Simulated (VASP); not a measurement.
A calculation with VASP 6.6.1 of CaCd (ASE script, Cartesian positions):

File run.py:

```python
from ase.calculators.vasp import Vasp
from ase.dft.bandgap import bandgap
from ase.io import read

atoms = read('CaCd.xyz')
calc = Vasp(
    directory='calc',
    xc='rpbe',
    pp='PBE',
    setups='minimal',
    prec='Accurate',
    encut=500,
    ediff=1e-06,
    ismear=0,
    sigma=0.1,
    lreal=False,
    lasph=True,
    nelm=60,
    algo='Normal',
    isif=2,
    lwave=False,
    lcharg=False,
    kpts=[7, 7, 7],
    gamma=True,
)
atoms.calc = calc

print('energy (eV):', atoms.get_potential_energy())
print('free energy (eV):', atoms.get_potential_energy(force_consistent=True))
print('forces (eV/A):')
print(atoms.get_forces())
print('stress (eV/A^3, Voigt):', atoms.get_stress())
print('Fermi level (eV):', calc.get_fermi_level())
gap, top, bottom = bandgap(calc)
print('band gap (eV):', gap, 'from (spin, k, band)', top, 'to', bottom)
```

File CaCd.xyz:

```xyz
2
Lattice="3.8092603100 0.0000000000 0.0000000000 0.0000000000 3.8092603100 0.0000000000 0.0000000000 0.0000000000 3.8092603100" Properties=species:S:1:pos:R:3 pbc="T T T"
Cd     1.9046301550      1.9046301550      1.9046301550
Ca     0.0000000000      0.0000000000      0.0000000000
```

Potentials or basis: VASP PAW PBE potentials, release 64 (Cd, Ca_pv).

Launch:

```console
$ python run.py
```

The cell comes from a database or a generator and needn't be the stable form of this composition.

Question: Write the same calculation in another form: native input, structure from a POSCAR.

Answer: As run:

File INCAR:

```
SYSTEM = CaCd
  PREC = Accurate
  ENCUT = 500
  EDIFF = 1E-6
  ISMEAR = 0
  SIGMA = 0.1
  LREAL = .FALSE.
  LASPH = .TRUE.
  NELM = 60
  ALGO = Normal
  ISIF = 2
  LWAVE = .FALSE.
  LCHARG = .TRUE.
  GGA = RP
  LELF = .TRUE.
  LVHAR = .TRUE.
```

KPOINTS

```
Automatic mesh
0
G
  7 7 7
  0 0 0
```

Contents of POSCAR:

```
CaCd
1.0
    3.8092603100      0.0000000000      0.0000000000
    0.0000000000      3.8092603100      0.0000000000
    0.0000000000      0.0000000000      3.8092603100
Cd Ca
1 1
Cartesian
    1.9046301550      1.9046301550      1.9046301550
    0.0000000000      0.0000000000      0.0000000000
```

Potentials or basis: VASP PAW PBE potentials, release 64 (Cd, Ca_pv).

The run is started by

```console
$ cat potpaw_PBE.64/Cd/POTCAR potpaw_PBE.64/Ca_pv/POTCAR > POTCAR
$ mpirun -np 1 vasp_std > vasp.out
```

Both were run:

|  | ASE script, Cartesian positions | native input, structure from a POSCAR |
| --- | --- | --- |
| Pressure | 2.8 GPa | 2.8 GPa |
| Band gap on the k mesh | none (metal or under the smearing width) | none (metal or under the smearing width) |

Keys that steer only the numerical path or the files written may differ.

Caveat: the PAW data sets were made with another functional, which shifts forces and pressure a little.

Cost: of two timed runs behind this (RPBE single point; inputs of 2 atoms), the shorter needed 13 s of wall time and the longer 17 s, on one MPI rank of AMD EPYC 7R43 (Zen 3). The hosts were shared with other jobs.
